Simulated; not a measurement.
# YSi (Cmcm) in the unnamed code: band structure with HSE06

Aim: the band structure of YSi with HSE06.

Program: the unnamed code. These are calculated values, not measurements. Logs are shortened: lines on timing, memory, paths and dates and some standing lists are left out, and cuts for length are marked.

## Step 1: Starting point

Symmetry: Cmcm, No. 63, orthorhombic system. Conventional cell: a = 4.287 Å, b = 10.568 Å, c = 3.834 Å, α = 90.00°, β = 90.00°, γ = 90.00°. Y (site symmetry m2m) has 7 Si at 2.96 to 3.13 Å as nearest neighbours. Si (site symmetry m2m) has 2 Si at 2.49 Å as nearest neighbours.

The cell is a database's computed one.

## Step 2: Band structure, HSE06

input.yaml reads:

```yaml
crystal:
  lattice:
    - [2.1432990152, -5.2837738283, 0.0]
    - [2.1432990152, 5.2837738283, 0.0]
    - [0.0, 0.0, 3.83365494]
  atoms:
    - { symbol: "Y", position: [0.85937218, 0.14062782, 0.25] }
    - { symbol: "Y", position: [0.14062782, 0.85937218, 0.75] }
    - { symbol: Si, position: [0.57552388, 0.42447612, 0.25] }
    - { symbol: Si, position: [0.42447612, 0.57552388, 0.75] }
hamiltonian:
  xc: hse06
  pseudopotentials: { kind: paw }
kpoints:
  mp_grid: { grid: [4, 4, 4] }
  band_path:
    path:
      - [[0.0, 0.0, 0.0], [0.2911355301, 0.2911355301, 0.0], [0.0, 0.5, 0.0], [0.0, 0.5, 0.5], [0.2911355301, 0.2911355301, 0.5], [0.0, 0.0, 0.5], [0.0, 0.0, 0.0], [-0.5, 0.5, 0.0], [-0.2911355301, 0.7088644699, 0.0], [-0.2911355301, 0.7088644699, 0.5], [-0.5, 0.5, 0.5], [-0.5, 0.5, 0.0]]
      - [[0.0, 0.0, 0.5], [-0.5, 0.5, 0.5]]
    npoints: 4
scf:
  occupations: { method: fermi_dirac, width: 0.05 }
  n_extra_bands: 10
output:
  forces: true
  stress: true
  eigenvalues: true
  fatbands: false
```

Potentials or basis: unnamed-code PAW.

The run is started by

```bash
$ dft run input.yaml --threads 2 --pin off --max-ram 5632MiB --backend cpu --events-out ev --progress --plain --runs-dir out
```

Standard output:

```text
Warning: output.stress: scf.convergence.dr2_threshold = 1e-7 eV (the SCF's general default) is looser than the 4e-10 eV advised for a printed stress (1e-10 eV for each atom of the cell: 4). What an SCF threshold leaves in a stress goes as its square root, and in the free energy as the threshold itself, and one threshold admits the most on a small cell: of the crystals measured, under no hybrid functional and no lock of the moments, on runs that ended without the residual-converged pass, on stresses that held no estimate of that error, the worst erred by over 100 MPa in a component at 1e-7 eV an atom and by under 5 at 1e-10. Set scf.convergence.dr2_threshold to 4e-10 eV or tighter. The threshold is an SCF's pass mark: one that does not reach it within its budget of iterations ends unconverged, or closes short of it on a stop that the run arms, and scf.convergence.dr2_threshold's page says what that costs each kind of run
Warning: output.stress: scf.exx.energy_threshold = 1e-6 eV is looser than the 4e-8 eV advised for a stress under a hybrid functional (1e-8 eV for each atom of the cell: 4). Every SCF of the exchange loop can meet its threshold on dr2 while the loop round them stops early: no threshold on dr2 bounds what that leaves in the stress. Set scf.exx.energy_threshold to 4e-8 eV or tighter. The threshold is the loop's pass mark: a loop that does not reach it within its budget of cycles ends unconverged, and scf.exx.energy_threshold's page has the law
Warning: RAYON_NUM_THREADS=2 ignored (pool sized by the plan → 2); use --threads N
scf.n_extra_bands = 10 over 15 filled bands (N_el = 30.0): the run solves 25 bands
Engine: dft, x86_64-unknown-linux-gnu
Pseudopotentials: kind: paw
Pseudopotential: Y, paw, valence charge 11, recommended cutoff 420 eV (normal), Y.paw
Pseudopotential: Si, paw, valence charge 4, recommended cutoff 420 eV (normal), Si.paw
Functional definition: HSE06
  parameter a = 0.25
  parameter omega = 0.11/bohr
  exchange = pbe_x - a*pbe_x_sr(omega) + a*exact_x_sr(omega)
  correlation = pbe_c
Crystal: 4 atoms, lattice volume = 86.830 Å³
Basis set: ecut = 420 eV, 1711 PW (Γ), exchange–correlation on 80×80×54 points (8 copies of the dense FFT grid, shifted against one another)
Bands: 25, of which v1, the nominal top of the filled ones, is band 15 counted from 1 (14 counted from 0)
Symmetry: 8 space group operations
Space group: Cmcm (ITA 63), of the structure as read, at distance tolerance 4.4e-5 Å
k-points: 21 of 64
Non-local potential: Y, projectors of the file, l = 0: 3, l = 1: 2, l = 2: 2, l = 3: 1
Non-local potential: Si, projectors of the file, l = 0: 2, l = 1: 2, l = 2: 2
PAW form: soft (Blöchl's): semilocal exchange-correlation on the pseudo side does not see the compensation charge
PAW frozen core: Y, regenerated for the run's functional, and the local potential with it (the file was generated under x = pbe(κ = 0.804, μ = 0.2195149727645171), c = pbe(β = 0.06672455060314922))
PAW frozen core: Si, regenerated for the run's functional, and the local potential with it (the file was generated under x = pbe(κ = 0.804, μ = 0.2195149727645171), c = pbe(β = 0.06672455060314922))
PAW one-centre angular grid: Y, 590 points (default); XC on 64 Gauss nodes
PAW one-centre angular grid: Si, 110 points (default); XC on 64 Gauss nodes
Initial density: superposition of atomic densities (neutral atoms: chi_scale 0, normalization atom), corrected by the library's trained network
Initial wavefunctions: pseudopotential atomic-orbital guess
Functional: x = pbe(κ = 0.804, μ = 0.2195149727645171), c = pbe(β = 0.06672455060314922), warm-up for x = pbe(κ = 0.804, μ = 0.2195149727645171) + 0.25 (exact − pbe) at short range (hse, ω = 0.20786987370883472 Å⁻¹), c = pbe(β = 0.06672455060314922); HSE06 as pw.x's `hse` composes it (authors' and Libxc's form: `xc: wpbeh`)
SCF iter   1: F=—  HF=-8972.429671 eV  |F-HF|=—  |Δ(HF+E_count)|=         —  Δρ=1.99e-3  dr2=3.51e-3  ethr=1.77e-3  ⟨swp⟩=6.5  Hψ=2274  notcnv=0
preconditioner: auto → none  [insulator: Δε(μ)=0.139 eV  Ē_g=7.201 eV  σ=0.050 eV  W_gap=0.59  n_scr=20 (ndim 8)  ℏωp=14.9 eV  f_vac=0.000  D(μ)=1.23/eV (n_scr^D=6)]
SCF iter   2: F=—  HF=-8972.429567 eV  |F-HF|=—  |Δ(HF+E_count)|=   1.04e-4  Δρ=8.61e-4  dr2=4.29e-4  ethr=1.17e-5  ⟨swp⟩=4.0  Hψ=1230  notcnv=0  defer=8
SCF iter   3: F=—  HF=-8972.429762 eV  |F-HF|=—  |Δ(HF+E_count)|=   1.95e-4  Δρ=2.89e-4  dr2=1.54e-4  ethr=1.43e-6  ⟨swp⟩=3.5  Hψ=1049  notcnv=0  defer=1
iter 4 solved again at ethr=3.47e-8 eV; its pass at ethr=5.13e-7 eV (dr2=1.04e-5 eV) is discarded
SCF iter   4: F=—  HF=-8972.429746 eV  |F-HF|=—  |Δ(HF+E_count)|=   1.57e-5  Δρ=1.41e-4  dr2=1.05e-5  ethr=3.47e-8  ⟨swp⟩=3.0  Hψ=1858  notcnv=0  defer=1
SCF iter   5: F=—  HF=-8972.429753 eV  |F-HF|=—  |Δ(HF+E_count)|=   6.20e-6  Δρ=2.55e-5  dr2=3.31e-7  ethr=3.47e-8  ⟨swp⟩=3.0  Hψ=913  notcnv=0  defer=1
SCF iter   6: F=—  HF=-8972.429753 eV  |F-HF|=—  |Δ(HF+E_count)|=   3.20e-7  Δρ=5.20e-6  dr2=1.92e-8  ethr=1.10e-9  ⟨swp⟩=3.9  Hψ=1039  notcnv=0  defer=1
SCF iter   7: F=—  HF=-8972.429753 eV  |F-HF|=—  |Δ(HF+E_count)|=   1.25e-9  Δρ=1.57e-6  dr2=2.70e-9  ethr=6.40e-11  ⟨swp⟩=3.7  Hψ=1172  notcnv=0  defer=1
SCF iter   8: F=-8972.429753 eV  HF=-8972.429753 eV  |F-HF|=3.78e-10  |Δ(HF+E_count)|=  7.49e-10  Δρ=6.46e-7  dr2=4.49e-10  ethr=9.01e-12  ⟨swp⟩=3.0  Hψ=892  notcnv=0  defer=1
SCF 1 converged in 8 iterations: F = -8972.429753 eV  dr2 = 4.49e-10
Initial density: handed on by an earlier stage of this run
Initial wavefunctions: those handed on with the density
Functional: x = pbe(κ = 0.804, μ = 0.2195149727645171) + 0.25 (exact − pbe) at short range (hse, ω = 0.20786987370883472 Å⁻¹), c = pbe(β = 0.06672455060314922); HSE06 as pw.x's `hse` composes it (authors' and Libxc's form: `xc: wpbeh`)
Exchange kernel: α = 0.2500, screened, ω = 0.2079 Å⁻¹, Wigner–Seitz truncation, v(0) = 1038.8670 eV·Å³, q-mesh 4×4×4, nearest image of the exchange supercell L = 15.33 Å, pair-density grid 25×25×18, without the augmentation charges, whose exchange is taken in its separable form by FFT convolution over the k-point mesh (sized by the pseudopotential files, 27×40×27 at the most), smooth part of the exact exchange by density-matrix convolution
Frozen-core exchange: fock
iter 1 solved again at ethr=6.90e-5 eV; its pass at ethr=1.00e-1 eV (dr2=2.07e-2 eV) is discarded
SCF iter   1: F=—  HF=-8978.465809 eV  |F-HF|=—  |Δ(HF+E_count)|=         —  Δρ=4.17e-3  dr2=2.86e-2  ethr=6.90e-5  ⟨swp⟩=5.0  Hψ=2712  notcnv=0
preconditioner: auto → none  [insulator: Δε(μ)=0.190 eV  Ē_g=8.400 eV  σ=0.050 eV  W_gap=0.74  n_scr=20 (ndim 8)  ℏωp=14.9 eV  f_vac=0.000  D(μ)=0.85/eV (n_scr^D=2)]
SCF iter   2: F=—  HF=-8978.455468 eV  |F-HF|=—  |Δ(HF+E_count)|=   1.03e-2  Δρ=1.62e-3  dr2=3.36e-3  ethr=6.90e-5  ⟨swp⟩=3.1  Hψ=1364  notcnv=0
SCF iter   3: F=—  HF=-8978.462687 eV  |F-HF|=—  |Δ(HF+E_count)|=   7.22e-3  Δρ=1.08e-3  dr2=1.19e-3  ethr=8.74e-6  ⟨swp⟩=4.0  Hψ=1130  notcnv=0
SCF iter   4: F=—  HF=-8978.462288 eV  |F-HF|=—  |Δ(HF+E_count)|=   4.00e-4  Δρ=3.90e-4  dr2=1.08e-4  ethr=3.83e-6  ⟨swp⟩=3.0  Hψ=915  notcnv=0
SCF iter   5: F=—  HF=-8978.462502 eV  |F-HF|=—  |Δ(HF+E_count)|=   2.14e-4  Δρ=1.72e-4  dr2=9.00e-5  ethr=2.69e-7  ⟨swp⟩=4.0  Hψ=1090  notcnv=0
SCF iter   6: F=—  HF=-8978.462485 eV  |F-HF|=—  |Δ(HF+E_count)|=   1.74e-5  Δρ=7.95e-5  dr2=3.17e-5  ethr=2.69e-7  ⟨swp⟩=3.1  Hψ=986  notcnv=0
SCF iter   7: F=-8978.462475 eV  HF=-8978.462477 eV  |F-HF|=1.52e-6  |Δ(HF+E_count)|=   7.96e-6  Δρ=2.11e-5  dr2=2.04e-6  ethr=9.83e-8  ⟨swp⟩=3.0  Hψ=1019  notcnv=0
SCF 2 stopped early in 7 iterations: F = -8978.462475 eV  dr2 = 2.04e-6
  Residual-converged pass: ⟨swp⟩=4.0  Hψ=1234  notcnv=0  max |occ|·‖R‖ = 6.5e-6 eV (tolerance 6.7e-6 eV)  dr2=1.91e-6  dr2_onsite=5.57e-9  max |Δocc| = 7.9e-8
hybrid outer 1: dexx = +9.101e-3 eV, tail = 1.47e-5 eV
Exchange kernel: α = 0.2500, screened, ω = 0.2079 Å⁻¹, Wigner–Seitz truncation, v(0) = 1038.8670 eV·Å³, q-mesh 4×4×4, nearest image of the exchange supercell L = 15.33 Å, pair-density grid 25×25×18, without the augmentation charges, whose exchange is taken in its separable form by FFT convolution over the k-point mesh (sized by the pseudopotential files, 27×40×27 at the most), smooth part of the exact exchange by density-matrix convolution
Frozen-core exchange: fock
SCF iter   1: F=—  HF=-8978.462502 eV  |F-HF|=—  |Δ(HF+E_count)|=         —  Δρ=5.18e-5  dr2=7.25e-7  ethr=2.46e-7  ⟨swp⟩=6.1  Hψ=1582  notcnv=0
preconditioner: auto → none  [insulator: Δε(μ)=0.182 eV  Ē_g=8.353 eV  σ=0.050 eV  W_gap=0.72  n_scr=20 (ndim 8)  ℏωp=14.9 eV  f_vac=0.000  D(μ)=0.85/eV (n_scr^D=2)]
SCF iter   2: F=—  HF=-8978.462502 eV  |F-HF|=—  |Δ(HF+E_count)|=   2.62e-7  Δρ=2.31e-5  dr2=1.47e-7  ethr=2.20e-9  ⟨swp⟩=3.0  Hψ=937  notcnv=0
SCF iter   3: F=—  HF=-8978.462503 eV  |F-HF|=—  |Δ(HF+E_count)|=   5.21e-7  Δρ=3.16e-6  dr2=3.90e-8  ethr=3.16e-10  ⟨swp⟩=4.1  Hψ=1137  notcnv=0  defer=1
SCF iter   4: F=—  HF=-8978.462503 eV  |F-HF|=—  |Δ(HF+E_count)|=   1.09e-8  Δρ=2.50e-7  dr2=6.12e-10  ethr=1.25e-10  ⟨swp⟩=3.0  Hψ=1015  notcnv=0
SCF iter   5: F=—  HF=-8978.462503 eV  |F-HF|=—  |Δ(HF+E_count)|=   8.62e-9  Δρ=2.57e-7  dr2=6.31e-10  ethr=1.00e-12  ⟨swp⟩=4.1  Hψ=1091  notcnv=0
SCF iter   6: F=-8978.462503 eV  HF=-8978.462503 eV  |F-HF|=1.27e-11  |Δ(HF+E_count)|=   1.13e-9  Δρ=7.15e-8  dr2=1.48e-11  ethr=1.00e-12  ⟨swp⟩=2.7  Hψ=866  notcnv=0
SCF 3 converged in 6 iterations: F = -8978.462503 eV  dr2 = 1.48e-11
  Residual-converged pass: ⟨swp⟩=3.0  Hψ=979  notcnv=0  max |occ|·‖R‖ = 2.5e-7 eV (tolerance 2.7e-7 eV)  dr2=1.42e-11  dr2_onsite=1.11e-13  max |Δocc| = 7.2e-13
hybrid outer 2: dexx = +3.202e-7 eV, tail = 6.97e-9 eV, Δε = 2.12e-3 eV (about 4.79e-5 eV left of the loop's levels), ΔF = 2.87e-3 eV/Å (tail 3.42e-4)
NSCF: frozen V_eff on 50 k-points
hybrid SCF converged: 2 outer / 13 inner (+8 warm-up), last move |dexx| = 3.20e-7 eV, tail = 6.97e-9 eV
Stability not checked: this state was not tested for a lower state beside it, because the functional holds exact exchange (a hybrid, or Hartree-Fock), whose exchange loop this test does not read (fock_operator; see scf.lower_state_search)
Free energy (F): -8978.462502 eV
Frozen-core exchange: fock
Harris-Foulkes:  -8978.462502 eV  (|F-HF|=1.27e-11)
Internal energy: -8978.454960 eV  (E = F + TS)
E sigma→0 (E₀):  -8978.458731 eV
Entropy (-TS):   -0.007543 eV (-1.886 meV/atom)
Fermi energy:    10.455975 eV
--- Per-component energies (eV) ---
  E_band       = -219.736483
  E_kinetic    = 692.565184
  E_local      = -1181.312991  (includes V_loc(G=0)·N_el)
  E_nonlocal   = 148.754079
  E_hartree    = 384.239900
  E_xc         = -369.543646
  E_vxc        = -395.531295  (∫ρ·V_xc dr)
  E_exx        = -64.807422  (= α·E_x^exact, valence–valence)
  E_paw        = -6706.450065  (= ΣΔE_a)
  E_vpaw       = -123.076579  (= ΣTr[D̂ρ^β])
  E_aug_tail   = 0.000018  (compensation charges beyond the density's cutoff)
  E_ewald      = -1881.020594
  E_core_change = -0.879422  (= ΣΔE_core)
  E_smearing   = -0.007543  (= −TS)
  E_closure    = 0.000000  (closes the sum)
  Σ components = -8978.462502   (vs F -8978.462502, Δ=0.00e0)
--- Forces (eV/Å), atoms counted from 1 ---
  atom   1  Y      0.00000000    -0.08821669     0.00000000
  atom   2  Y      0.00000000     0.08821669     0.00000000
  atom   3  Si     0.00000000    -0.01578772     0.00000000
  atom   4  Si     0.00000000     0.01578772     0.00000000
  max |Σ_I F_I| component: 0.00e0 eV/Å
--- Stress (GPa, compression-positive) ---
       -0.845769       0.000000       0.000000
        0.000000      -0.940651       0.000000
        0.000000       0.000000      -0.230212
  P = ⅓ Tr σ = -0.6722 GPa (-6.722 kbar)
--- Band table (eV; the first three rows and the last of 21) ---
  k-point 0: bands = ["-35.0900", "-35.0229", "-14.0373", "-13.8078", "-13.7569", "-13.7366", "-13.5917", "-13.5707", "-1.3464", "3.6031", "7.1329", "7.6486", "8.5056", "9.1643", "10.7658", "11.3330", "12.7388", "13.5483", "13.6436", "13.9576", "14.3108", "14.3440", "14.6623", "16.3054", "16.3870"]
  k-point 1: bands = ["-35.0744", "-35.0269", "-13.9620", "-13.8392", "-13.7817", "-13.7313", "-13.7099", "-13.6448", "-0.6181", "3.5313", "6.1117", "7.6278", "7.6534", "9.4616", "9.8565", "10.7055", "12.3224", "12.8957", "13.6770", "14.5635", "14.9012", "16.0974", "16.3542", "16.4635", "16.6652"]
  k-point 2: bands = ["-35.0448", "-35.0448", "-13.8828", "-13.8828", "-13.7909", "-13.7909", "-13.7410", "-13.7410", "1.3586", "1.3586", "7.0314", "7.0314", "7.9958", "7.9958", "9.2963", "9.2963", "13.8562", "13.8562", "14.6160", "14.6160", "16.1336", "16.1336", "16.3330", "16.3330", "16.3348"]
  k-point 20: bands = ["-35.0447", "-35.0447", "-14.0570", "-14.0570", "-13.7432", "-13.7432", "-13.6175", "-13.6175", "1.6481", "1.6481", "5.9636", "5.9636", "8.4727", "8.4727", "10.5529", "10.5529", "12.4557", "12.4557", "12.8235", "12.8235", "16.0216", "16.0216", "16.2401", "16.2401", "19.1828"]
```

Run time: 22 min. Hardware: 2 threads of AMD EPYC (Zen 3), shared host; peak memory 1.6 GiB.

Results:

| Property | Result |
| --- | --- |
| Free energy | -8978.4625 eV |
| Pressure | -0.7 GPa |
| Largest force | 0.088 eV/Å |
| Band gap on the k mesh | none (metal or under the smearing width) |

Forces on the atoms (eV/Å):
```
Y    0.000 -0.088  0.000
Y    0.000  0.088  0.000
Si   0.000 -0.016  0.000
Si   0.000  0.016  0.000
```

Levels at the corners of the path, in eV from the Fermi level:
```csv
point,band 13,band 14,band 15,band 16,band 17,band 18
Γ,-1.95,-1.29,0.31,0.88,2.28,3.09
X,-2.46,-2.19,0.92,0.96,1.60,2.01
S,-2.66,-2.01,0.72,1.12,1.68,2.79
R,-2.73,-2.73,-0.48,-0.48,3.71,3.71
A,-2.58,-2.58,-0.22,-0.22,2.76,2.76
Z,-2.46,-2.46,-1.16,-1.16,3.40,3.40
Γ,-1.95,-1.29,0.31,0.88,2.28,3.09
Y,-2.18,-1.14,-0.60,1.75,2.18,2.23
X1,-2.46,-2.19,0.92,0.96,1.60,2.01
A1,-2.58,-2.58,-0.22,-0.22,2.76,2.76
T,-1.98,-1.98,0.10,0.10,2.00,2.00
Y,-2.18,-1.14,-0.60,1.75,2.18,2.23
Z,-2.46,-2.46,-1.16,-1.16,3.40,3.40
T,-1.98,-1.98,0.10,0.10,2.00,2.00
```

Caveat: the k mesh is coarse (spacing up to 0.41 Å⁻¹), so the values aren't converged, least of all with exact exchange; the PAW data sets come from PBE, with cores solved anew for the run's functional, which leaves a small shift of forces and pressure; the thresholds are loose for stress.
